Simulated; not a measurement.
**Ir: energy over volume and cell shape**

A grid of calculations on Ir (Fm-3m, No. 225; 1 atom in the cell), to see where the energy is lowest and how it rises around there.

Method: DFT LDA, scalar-relativistic, plane waves, PAW.

27 further runs of the same task are left out: 27 set aside as unsound or not needed.

**Experimental background.**

Iridium (fcc metal, Fm-3m): electronic spectra and dielectric response

Iridium is a face-centred cubic metal held together largely by a broad, partly filled 5d band that crosses the Fermi level, so its low-energy optical response joins free-carrier and interband parts. Reflectivity of a sputtered polycrystalline film on oxidised silicon at room temperature, analysed by Kramers–Kronig transformation and Drude–Lorentz fitting, gives a bound-charge dielectric constant at zero frequency of 48 ± 10 [3]. This excludes the Drude term and corresponds to the interband part of a calculated response. Because the crystal is cubic, the film gives the same optical information as a single crystal [3]. The interband absorption peaks include those at 1.0, 1.9, 3.1 and 4.2 eV; they are assigned to transitions from occupied to empty 5d bands with the help of a calculated density of states [3].

Valence-band photoemission on iridium powder places the d-band centre at −3.99 eV relative to the Fermi level [4]. The spectrum samples occupied states only, so a centre taken over the whole d band would lie higher.

The empty 5d states appear at the L₃ edge. The fitted white-line maximum of a powder at room temperature is at 11218.1 ± 0.1 eV [1], while the first derivative for a metal foil gives a threshold of 11215.8 eV [2]. The two mark different points of the edge and need not coincide.

For the metallic component of the 4f₇/₂ and 4f₅/₂ core levels, photoemission gives about 61.0 and 64.0 eV in an anodised Ir(Ni) film on glassy carbon [5], and 60.8 and 63.8 eV in a partly oxidised film grown by atomic layer deposition on NiO/Ni/ZrO₂/n-Si [6]. The spin-orbit splitting is 3.0 eV in both.

Sources

[1] "Spin-Orbit Coupling in Iridium-Based 5d Compounds Probed by X-ray Absorption Spectroscopy" (2012, arXiv:1205.6540)
[2] "Iridium Single Atoms to Nanoparticles: Nurturing the Local Synergy with Cobalt‐Oxide Supported Palladium Nanoparticles for Oxygen Reduction Reaction" (2024, doi:10.1002/advs.202404076)
[3] "Dielectric constants of Ir, Ru, Pt, and IrO2: Contributions from bound charges" (2006, arXiv:cond-mat/0607027)
[4] "Sub-10-nm-sized Au@AuxIr1−x metal-core/alloy-shell nanoparticles as highly durable catalysts for acidic water splitting" (2024, doi:10.1093/nsr/nwae056)
[5] "Oxygen Evolution Reaction at IrO2/Ir(Ni) Film Electrodes Prepared by Galvanic Replacement and Anodization: Effect of Precursor Ni Film Thickness" (2019, doi:10.3390/molecules24112095)
[6] "Atomically dispersed iridium catalysts on silicon photoanode for efficient photoelectrochemical water splitting" (2023, doi:10.1038/s41467-023-36335-0)

Compared below:

“Phase stability and electronic structure of iridium metal at the megabar range”, 2019, pmc:6586894 reports, for a powder of Ir: lattice constant a 3.837 ± 0.001 Å.

How close the calculation comes is told below.

## (1) The starting structure

It takes space group Fm-3m (No. 225, cubic). The conventional cell has a = 3.839 Å, b = 3.839 Å, c = 3.839 Å, α = 90.00°, β = 90.00°, γ = 90.00°. Ir (site symmetry m-3m) is surrounded by 12 Ir at 2.71 Å.

Coordinates:

```xyz
1
Lattice="0.0000 1.9197 1.9197 1.9197 0.0000 1.9197 1.9197 1.9197 0.0000" Properties=species:S:1:pos:R:3 pbc="T T T"
Ir    0.0000    0.0000    0.0000
```

The structure comes from the Crystallography Open Database.

## (2) A first look at the start

Contents of input.yaml:

```yaml
crystal:
  lattice:
    - [0.0, 1.9197, 1.9197]
    - [1.9197, 0.0, 1.9197]
    - [1.9197, 1.9197, 0.0]
  atoms:
    - { symbol: Ir, position: [0.0, 0.0, 0.0] }
basis:
  ecutwfc: 420
kpoints:
  mp_grid: { grid: [8, 8, 8] }
hamiltonian:
  xc: lda
  pseudopotentials: { kind: paw, paw: { folder: soft_1 } }
scf:
  occupations: { method: gaussian, width: 0.1 }
output:
  forces: true
  stress: true
  eigenvalues: true
```

On the command line:

```bash
dft run input.yaml --threads 1 --pin off --max-ram 2048MiB --backend cpu --events-out ev --progress --plain --runs-dir out
```

Output, cut to the lines that bear on the results:

```text
[...]
SCF converged after 6 iterations
Free energy (F): -11664.471186 eV
[...]
E sigma→0 (E₀):  -11664.466541 eV
Entropy (-TS):   -0.009290 eV (-9.290 meV/atom)
Fermi energy:    25.487696 eV
[...]
--- Forces (eV/Å), atoms counted from 1 ---
  atom   1  Ir     0.00000000     0.00000000     0.00000000
[...]
--- Stress (GPa, compression-positive) ---
       -7.101225      -0.000000      -0.000000
        0.000000      -7.101225       0.000000
        0.000000      -0.000000      -7.101225
  P = ⅓ Tr σ = -7.1012 GPa (-71.012 kbar)
--- Band table (eV; the first three rows and the last of 29) ---
  k-point 0: bands = ["-67.5647", "-23.9021", "-23.9021", "-23.9021", "14.2802", "21.5246", "21.5246", "21.5246", "24.2656", "24.2656", "39.0875", "44.5614", "44.5614"]
[...]
```

It took 0.36 s on 1 thread of Intel Xeon 6975P-C (Granite Rapids), shared host; peak memory 0.3 GiB.

Read-out: pressure -7.1 GPa, largest force 0.00 eV/Å, gap on this mesh none (metal). By this gap the next run takes a mesh of 18×18×18.

## (3) The relaxation

Changes to input.yaml since step 2:

```diff
@@ -10,3 +10,3 @@
 kpoints:
-  mp_grid: { grid: [8, 8, 8] }
+  mp_grid: { grid: [18, 18, 18] }
 hamiltonian:
@@ -20 +20,10 @@
   eigenvalues: true
+  write_density: true
+  write_potential: true
+  elf: true
+  volumetric_format: npy
+relax:
+  adjacent_minimum: "off"
+  f_tol: 0.005
+  max_steps: 80
+  cell: { stress_tol: 0.05 }
```

On the command line:

```bash
dft run input.yaml --threads 1 --pin off --max-ram 2048MiB --backend cpu --events-out ev --progress --plain --runs-dir out
```

Output:

```text
Warning: <dir> the record states the generating functional pbe (its physics header spells it `PBE`), which answers neither for hamiltonian.xc's functional nor for the lda family's — results may be inconsistent (PPs are generated against a specific XC)
Warning: RAYON_NUM_THREADS=1 ignored (pool sized by the plan → 1); use --threads N
Engine: dft, x86_64-unknown-linux-gnu
Pseudopotentials: kind: paw
Pseudopotential: Ir, paw, valence charge 17, recommended cutoff 420 eV (normal), <dir>
Functional definition: SPW92
  exchange = slater_x
  correlation = pw_c
Crystal: 1 atoms, lattice volume = 14.149 Å³
Basis set: ecut = 420 eV, 283 PW (Γ)
Bands: 13, of which v1, the nominal top of the filled ones, is band 9 counted from 1 (8 counted from 0)
Symmetry: 48 space group operations
Space group: Fm-3m (ITA 225), of the structure as read, at distance tolerance 2.4e-5 Å
k-points: 195 of 5832
Non-local potential: Ir, projectors of the file, l = 0: 3, l = 1: 2, l = 2: 2, l = 3: 1
PAW form: soft (Blöchl's): semilocal exchange-correlation on the pseudo side does not see the compensation charge
PAW frozen core: Ir, regenerated for the run's functional, and the local potential with it (the file was generated under x = pbe(κ = 0.804, μ = 0.2195149727645171), c = pbe(β = 0.06672455060314922))
PAW one-centre angular grid: Ir, 590 points (default); XC on 64 Gauss nodes
Initial density: superposition of atomic densities (chi_scale 0.1, normalization cell)
Initial wavefunctions: pseudopotential atomic-orbital guess
Functional: x = slater, c = lda
SCF iter   1: F=—  HF=-11664.649302 eV  |F-HF|=—  |Δ(HF+E_count)|=         —  Δρ=5.03e-2  dr2=2.59e-1  ethr=3.10e-3  ⟨swp⟩=5.0  Hψ=13062  notcnv=0
preconditioner: auto → none  [metal: Δε(μ)=0.005 eV  Ē_g=14.170 eV  σ=0.100 eV  W_gap=0.03  n_scr=0 (ndim 8)  ℏωp=29.6 eV  f_vac=0.000  D(μ)=1.00/eV (n_scr^D=14)]
SCF iter   2: F=—  HF=-11664.553699 eV  |F-HF|=—  |Δ(HF+E_count)|=   9.56e-2  Δρ=1.57e-2  dr2=7.75e-3  ethr=1.52e-3  ⟨swp⟩=2.6  Hψ=5502  notcnv=0  defer=78
SCF iter   3: F=—  HF=-11664.550263 eV  |F-HF|=—  |Δ(HF+E_count)|=   3.44e-3  Δρ=7.01e-3  dr2=1.58e-3  ethr=4.56e-5  ⟨swp⟩=1.9  Hψ=3748  notcnv=0  defer=78
SCF iter   4: F=—  HF=-11664.549427 eV  |F-HF|=—  |Δ(HF+E_count)|=   8.36e-4  Δρ=1.94e-4  dr2=1.49e-6  ethr=9.31e-6  ⟨swp⟩=1.0  Hψ=2457  notcnv=0  defer=78
SCF iter   5: F=—  HF=-11664.549422 eV  |F-HF|=—  |Δ(HF+E_count)|=   5.23e-6  Δρ=3.25e-5  dr2=3.74e-8  ethr=5.88e-10  ⟨swp⟩=10.6  Hψ=17990  notcnv=0
SCF iter   6: F=-11664.549422 eV  HF=-11664.549422 eV  |F-HF|=5.20e-10  |Δ(HF+E_count)|=   1.22e-8  Δρ=3.60e-6  dr2=6.86e-10  ethr=2.20e-10  ⟨swp⟩=4.8  Hψ=12779  notcnv=0
SCF 1 converged in 6 iterations: F = -11664.549422 eV  dr2 = 6.86e-10
relax step   1: F+E_penalty+E_count = -11664.54942213 eV  Δ(F+E_penalty+E_count) = +0.000e0 eV  max|allowed force component| = 0.000e0 eV/Å  Δτ_max = 0.0000 Å  P = -8.560 GPa  Ω = 14.149 Å³  (6 SCF iters, dr2 threshold 1.00e-7 eV, accepted)
Crystal: 1 atoms, lattice volume = 13.268 Å³
Basis set: ecut = 420 eV, 259 PW (Γ)
Initial density: handed on by an earlier stage of this run
Initial wavefunctions: those handed on with the density
iter 1 solved again at ethr=2.52e-6 eV; its pass at ethr=3.10e-3 eV (dr2=4.29e-4 eV) is discarded
SCF iter   1: F=—  HF=-11664.526148 eV  |F-HF|=—  |Δ(HF+E_count)|=         —  Δρ=2.54e-3  dr2=4.03e-4  ethr=2.52e-6  ⟨swp⟩=1.6  Hψ=18764  notcnv=0
preconditioner: auto → none  [metal: Δε(μ)=0.028 eV  Ē_g=15.026 eV  σ=0.100 eV  W_gap=0.16  n_scr=0 (ndim 8)  ℏωp=30.6 eV  f_vac=0.000  D(μ)=0.90/eV (n_scr^D=14)]
SCF iter   2: F=—  HF=-11664.526133 eV  |F-HF|=—  |Δ(HF+E_count)|=   1.46e-5  Δρ=1.09e-3  dr2=3.96e-5  ethr=2.37e-6  ⟨swp⟩=2.2  Hψ=3251  notcnv=0
SCF iter   3: F=—  HF=-11664.526157 eV  |F-HF|=—  |Δ(HF+E_count)|=   2.33e-5  Δρ=3.08e-4  dr2=4.54e-6  ethr=2.33e-7  ⟨swp⟩=1.8  Hψ=3093  notcnv=0
SCF iter   4: F=-11664.526159 eV  HF=-11664.526159 eV  |F-HF|=2.30e-9  |Δ(HF+E_count)|=   2.07e-6  Δρ=2.20e-5  dr2=2.21e-8  ethr=5.88e-10  ⟨swp⟩=6.1  Hψ=14178  notcnv=0
SCF 2 converged in 4 iterations: F = -11664.526159 eV  dr2 = 2.21e-8
relax step   2: F+E_penalty+E_count = -11664.52615872 eV  Δ(F+E_penalty+E_count) = +2.326e-2 eV  max|allowed force component| = 0.000e0 eV/Å  Δτ_max = 0.0000 Å  P = +18.882 GPa  Ω = 13.268 Å³  energy of the carried Pulay correction = +3.123e-4 eV  (4 SCF iters, dr2 threshold 1.00e-7 eV, rejected (line search))
Crystal: 1 atoms, lattice volume = 13.862 Å³
iter 1 solved again at ethr=6.12e-7 eV; its pass at ethr=3.10e-3 eV (dr2=1.04e-4 eV) is discarded
SCF iter   1: F=—  HF=-11664.557994 eV  |F-HF|=—  |Δ(HF+E_count)|=         —  Δρ=1.69e-3  dr2=1.86e-4  ethr=6.12e-7  ⟨swp⟩=2.0  Hψ=18931  notcnv=0
eigensolver tolerance schedule calibrated: the retry pair's looser diagonalisation under-reported the residual by θ = 0.44 (0.12/decade); ethr = c·dr2/N_el runs at the constant in force after the calibration composes with the one it found (an armed cap, an earlier calibration), c = 7.0e-2
preconditioner: auto → none  [metal: Δε(μ)=0.020 eV  Ē_g=14.481 eV  σ=0.100 eV  W_gap=0.11  n_scr=0 (ndim 8)  ℏωp=29.9 eV  f_vac=0.000  D(μ)=0.98/eV (n_scr^D=14)]
SCF iter   2: F=—  HF=-11664.557992 eV  |F-HF|=—  |Δ(HF+E_count)|=   1.21e-6  Δρ=7.46e-4  dr2=2.01e-5  ethr=6.12e-7  ⟨swp⟩=2.0  Hψ=3421  notcnv=0
SCF iter   3: F=—  HF=-11664.558000 eV  |F-HF|=—  |Δ(HF+E_count)|=   7.60e-6  Δρ=2.10e-4  dr2=2.54e-6  ethr=8.31e-8  ⟨swp⟩=2.4  Hψ=3883  notcnv=0
SCF iter   4: F=—  HF=-11664.558002 eV  |F-HF|=—  |Δ(HF+E_count)|=   1.81e-6  Δρ=1.53e-5  dr2=1.17e-8  ethr=1.05e-8  ⟨swp⟩=2.0  Hψ=3412  notcnv=0
SCF iter   5: F=—  HF=-11664.558002 eV  |F-HF|=—  |Δ(HF+E_count)|=   2.68e-9  Δρ=7.69e-7  dr2=2.35e-11  ethr=4.85e-11  ⟨swp⟩=2.2  Hψ=3856  notcnv=0
SCF iter   6: F=-11664.558002 eV  HF=-11664.558002 eV  |F-HF|=7.28e-12  |Δ(HF+E_count)|=    0.00e0  Δρ=7.33e-8  dr2=2.45e-13  ethr=1.00e-12  ⟨swp⟩=5.0  Hψ=9037  notcnv=0
SCF 3 converged in 6 iterations: F = -11664.558002 eV  dr2 = 2.45e-13
relax step   3: F+E_penalty+E_count = -11664.55800182 eV  Δ(F+E_penalty+E_count) = -8.580e-3 eV  max|allowed force component| = 0.000e0 eV/Å  Δτ_max = 0.0000 Å  P = -0.743 GPa  Ω = 13.862 Å³  energy of the carried Pulay correction = +9.962e-5 eV  (6 SCF iters, accepted)
Crystal: 1 atoms, lattice volume = 13.835 Å³
iter 1 solved again at ethr=1.63e-9 eV; its pass at ethr=3.10e-3 eV (dr2=2.77e-7 eV) is discarded
SCF iter   1: F=—  HF=-11664.558070 eV  |F-HF|=—  |Δ(HF+E_count)|=         —  Δρ=7.81e-5  dr2=4.42e-7  ethr=1.63e-9  ⟨swp⟩=3.1  Hψ=17898  notcnv=0
preconditioner: auto → none  [metal: Δε(μ)=0.021 eV  Ē_g=14.503 eV  σ=0.100 eV  W_gap=0.12  n_scr=0 (ndim 8)  ℏωp=29.9 eV  f_vac=0.000  D(μ)=0.97/eV (n_scr^D=14)]
SCF iter   2: F=-11664.558070 eV  HF=-11664.558070 eV  |F-HF|=1.92e-8  |Δ(HF+E_count)|=   4.20e-8  Δρ=3.27e-5  dr2=3.87e-8  ethr=5.88e-10  ⟨swp⟩=5.2  Hψ=13386  notcnv=0
SCF 4 converged in 2 iterations: F = -11664.558070 eV  dr2 = 3.87e-8
relax step   4: F+E_penalty+E_count = -11664.55807023 eV  Δ(F+E_penalty+E_count) = -6.841e-5 eV  max|allowed force component| = 0.000e0 eV/Å  Δτ_max = 0.0000 Å  P = +0.035 GPa  Ω = 13.835 Å³  energy of the carried Pulay correction = +1.090e-4 eV  (2 SCF iters, dr2 threshold 1.00e-7 eV, accepted)
Initial wavefunctions: pseudopotential atomic-orbital guess (no wavefunctions were taken with the density)
iter 1 solved again at ethr=7.93e-8 eV; its pass at ethr=3.10e-3 eV (dr2=1.35e-5 eV) is discarded
SCF iter   1: F=—  HF=-11664.557949 eV  |F-HF|=—  |Δ(HF+E_count)|=         —  Δρ=6.09e-5  dr2=1.17e-7  ethr=7.93e-8  ⟨swp⟩=3.0  Hψ=19977  notcnv=0
SCF iter   2: F=—  HF=-11664.557950 eV  |F-HF|=—  |Δ(HF+E_count)|=   8.85e-7  Δρ=2.75e-5  dr2=2.26e-8  ethr=6.88e-10  ⟨swp⟩=2.2  Hψ=4081  notcnv=0
SCF iter   3: F=—  HF=-11664.557950 eV  |F-HF|=—  |Δ(HF+E_count)|=   6.02e-9  Δρ=4.22e-6  dr2=1.89e-9  ethr=1.33e-10  ⟨swp⟩=2.0  Hψ=4067  notcnv=0
SCF iter   4: F=—  HF=-11664.557950 eV  |F-HF|=—  |Δ(HF+E_count)|=  5.07e-10  Δρ=6.82e-7  dr2=2.04e-11  ethr=1.11e-11  ⟨swp⟩=2.3  Hψ=3782  notcnv=0
SCF iter   5: F=-11664.557950 eV  HF=-11664.557950 eV  |F-HF|=3.64e-12  |Δ(HF+E_count)|=  2.00e-11  Δρ=5.44e-8  dr2=3.12e-13  ethr=1.00e-12  ⟨swp⟩=5.0  Hψ=8981  notcnv=0
SCF 5 converged in 5 iterations: F = -11664.557950 eV  dr2 = 3.12e-13
relax step   5: F+E_penalty+E_count = -11664.55794983 eV  Δ(F+E_penalty+E_count) = +1.204e-4 eV  max|allowed force component| = 0.000e0 eV/Å  Δτ_max = 0.0000 Å  P = +0.041 GPa  Ω = 13.835 Å³  stress off target by 4.13e-2 GPa  SCF on the basis re-selected at this cell (its energy is not comparable with the rows above)  (5 SCF iters)
basis re-selected at this cell: Δ(F+E_penalty+E_count) = +1.204e-4 eV, ΔP = +0.006 GPa vs the last step (what re-selecting the basis moved, of the pressure what is left beyond the Pulay correction that the steps carried, after the strain that the cell walked since its last selection, with what the two solves' SCF thresholds leave and, on support functions, any second-order correction that the steps lacked; it is no measure of the basis error at this ecutwfc). This SCF's stress stands 4.13e-2 GPa from its target on what of the cell is left free (relax.cell.stress_tol is 5.00e-2 GPa) and its largest allowed force component is 0.00e0 eV/Å (relax.f_tol is 5.00e-3 eV/Å): within both
SCF converged after 5 iterations
Free energy (F): -11664.557950 eV
Harris-Foulkes:  -11664.557950 eV  (|F-HF|=3.64e-12)
Internal energy: -11664.553087 eV  (E = F + TS)
E sigma→0 (E₀):  -11664.555519 eV
Entropy (-TS):   -0.004862 eV (-4.862 meV/atom)
Fermi energy:    26.208160 eV
--- Per-component energies (eV) ---
  E_band       = -78.568312
  E_kinetic    = 541.738073
  E_local      = -1079.422904  (includes V_loc(G=0)·N_el)
  E_nonlocal   = 196.951521
  E_hartree    = 403.151325
  E_xc         = -229.817640
  E_vxc        = -257.559936  (∫ρ·V_xc dr)
  E_paw        = -8994.176215  (= ΣΔE_a)
  E_vpaw       = -286.578072  (= ΣTr[D̂ρ^β])
  E_aug_tail   = 0.000334  (compensation charges beyond the density's cutoff)
  E_ewald      = -2503.389265
  E_core_change = 0.411683  (= ΣΔE_core)
  E_smearing   = -0.004862  (= −TS)
  E_closure    = 0.000000  (closes the sum)
  Σ components = -11664.557950   (vs F -11664.557950, Δ=0.00e0)
--- Forces (eV/Å), atoms counted from 1 ---
  atom   1  Ir     0.00000000    -0.00000000    -0.00000000
  max |Σ_I F_I| component: 1.23e-31 eV/Å
--- Stress (GPa, compression-positive) ---
        0.041321      -0.000000      -0.000000
       -0.000000       0.041321       0.000000
       -0.000000      -0.000000       0.041321
  P = ⅓ Tr σ = 0.0413 GPa (0.413 kbar)
--- Band table (eV; the first three rows and the last of 195) ---
  k-point 0: bands = ["-66.9069", "-23.2206", "-23.2206", "-23.2206", "14.7755", "22.1262", "22.1262", "22.1262", "24.9473", "24.9473", "39.7669", "45.3446", "45.3446"]
  k-point 1: bands = ["-66.9047", "-23.2476", "-23.2242", "-23.2242", "14.9176", "22.0491", "22.1882", "22.1882", "24.9055", "24.9055", "40.0149", "44.6973", "45.5825"]
  k-point 2: bands = ["-66.8984", "-23.3248", "-23.2348", "-23.2348", "15.3284", "21.8520", "22.3506", "22.3506", "24.8138", "24.8138", "40.6970", "43.3742", "46.2767"]
  k-point 194: bands = ["-66.8098", "-23.8295", "-23.7443", "-23.5465", "19.6210", "20.6041", "21.6998", "24.3994", "27.7239", "34.4533", "34.6736", "35.9539", "39.7515"]
--- Relaxed structure (4 steps of the walk, 3 accepted, 1 SCFs on fresh bases) ---
  F+E_penalty+E_count = -11664.55794983 eV   max|allowed force component| = 0.000e0 eV/Å   (the final SCF, on the basis selected at the relaxed cell)
  cell:  # Å, volume = 13.8354 Å³
    - [1.528611609868677e-34, 1.9054060557003305, 1.9054060557003305]
    - [1.9054060557003305, -7.897826650988163e-34, 1.9054060557003305]
    - [1.9054060557003305, 1.9054060557003305, -5.859677837829928e-34]
  atoms:
    - { symbol: Ir, position: [0.0, 0.0, 0.0] }
```

It took 6.3 s on 1 thread of Intel Xeon 6975P-C (Granite Rapids), shared host; peak memory 0.36 GiB.

The steps of the relaxation:

| step | energy from step 1 (eV/cell) | largest force component (eV/Å) | pressure (GPa) | volume (Å³) |
| --- | --- | --- | --- | --- |
| 1 | 0.0000 | 0.0000 | -8.56 | 14.15 |
| 2 | 0.0233 | 0.0000 | 18.88 | 13.27 |
| 3 | -0.0086 | 0.0000 | -0.74 | 13.86 |
| 4 | -0.0086 | 0.0000 | 0.03 | 13.84 |
| 5 | -0.0085 | 0.0000 | 0.04 | 13.84 |

Step 1 is the start. Step 5 repeats the geometry before it on a plane-wave basis chosen anew for that cell, so its energy need not be comparable with the rows above. Step 2 was tried and not accepted.

Lengths and angles in the start's conventional setting:

|  | before | after | change |
| --- | --- | --- | --- |
| a (Å) | 3.839 | 3.811 | -0.7 % |
| b (Å) | 3.839 | 3.811 | -0.7 % |
| c (Å) | 3.839 | 3.811 | -0.7 % |
| volume (Å³/atom) | 14.15 | 13.84 | -2.2 % |
| shortest distance (Å) | 2.715 | 2.695 | -0.7 % |
| space group (0.01 Å) | Fm-3m | Fm-3m | same |

The run keeps the 48 symmetry operations of the start, so it could not have lowered the symmetry.

Axes a, b and c in the maps are those of this run's conventional cell (a, b, c = 3.811, 3.811, 3.811 Å).

Density in a lattice plane of the grid's cell (edges 3.81 and 3.81 Å, at 0.000 of the third edge), which holds Ir.

Ten even steps from '0' (0.18 e/Å³) to '9' (9.91 e/Å³):
```
998631000000000000013689
876421000000000000012467
543210000000000000001234
221100000000000000000112
000000000000000000000000
000000000112221100000000
000000001234543210000000
000000012467876421000000
000000013689998631000000
000000024689998642000000
000000013689998631000000
000000012467876421000000
000000001234543210000000
000000000112221100000000
000000000000000000000000
221100000000000000000112
543210000000000000001234
876421000000000000012467
998631000000000000013689
998642000000000000024689
```
Columns run along the first of these edges and rows up along the second, over one cell in 24 and 20 even steps from the bottom left corner. Atoms in the plane (fractional): Ir at (0.00, 0.00), Ir at (0.50, 0.50).

ELF in the same plane.

Ten even steps from ' ' (0.14) to '@' (0.62):
```
**##%%@@%%##==::::..          ..::::==##%%@@%%##
@@@@@@%%##++--::::::....  ....::::::--++##%%@@@@
@@@@%%##++==------::::......::::------==++##%%@@
%%##**++==----==----::::::::::----==----==++**##
++====----======----====++====----======----====
::::::----==----==++**##%%##**++==----==----::::
....::::------==++##%%@@@@@@%%##++==------::::..
  ....::::::--++##%%@@@@@@@@@@%%##++--::::::....
      ..::::==##%%@@%%##**##%%@@%%##==::::..    
      ..::--++##@@@@%%**++**%%@@@@##++--::..    
      ..::::==##%%@@%%##**##%%@@%%##==::::..    
  ....::::::--++##%%@@@@@@@@@@%%##++--::::::....
....::::------==++##%%@@@@@@%%##++==------::::..
::::::----==----==++**##%%##**++==----==----::::
++====----======----====++====----======----====
%%##**++==----==----::::::::::----==----==++**##
@@@@%%##++==------::::......::::------==++##%%@@
@@@@@@%%##++--::::::....  ....::::::--++##%%@@@@
**##%%@@%%##==::::..          ..::::==##%%@@%%##
++**%%@@@@##++--::..          ..::--++##@@@@%%**
```
Columns run along the first of these edges and rows up along the second, over one cell in 24 and 20 even steps from the bottom left corner. Atoms in the plane (fractional): Ir at (0.00, 0.00), Ir at (0.50, 0.50).

Both are smooth fields of the valence electrons: close to the nuclei they are not physical.

[end of part 1 of 3]
